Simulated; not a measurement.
Space group I4/mcm (No. 140). a = 6.584 Å, b = 6.584 Å, c = 5.193 Å, α = 90.00°, β = 90.00°, γ = 90.00°
```tsv
atom	site	symmetry	x	y	z
Hf	8h	m.2m	0.1569	0.3431	0.0000
Si	4a	422	0.0000	0.0000	0.2500
```

Equation of state of this Hf2Si structure (not necessarily the ground state), with shape and atoms relaxed at each volume where symmetry leaves them free. It has no gap at any of these volumes. All numbers below come from DFT PBE, scalar-relativistic, plane waves, PAW.

Cutoff 420 eV; k points 10×10×10 on the computed 6-atom cell (Γ-centred); Gaussian smearing, width 0.10 eV; no spin polarisation.

```csv
V (Å³/atom),E − E(largest V) (meV/atom),P (GPa)
17.070,50.25,15.80
17.633,5.61,9.76
18.196,-19.24,4.52
18.758,-26.96,0.00
19.321,-19.87,-3.91
19.884,0.00,-7.29
```

Q: Fit a third-order Birch–Murnaghan equation to E(V).

A: V0 = 18.76 Å³/atom, B0 = 140 GPa, B0' = 3.8.

Spin-orbit coupling is left out, which matters for the bands of heavy elements.

Time and hardware: 6 of the runs behind this (inputs of 6 atoms) needed 82 s to 3.6 min of wall time each (median 2.8 min), on 1 to 2 threads of Arm Neoverse V2 (where recorded). Some hosts were shared, and the program was a development build.
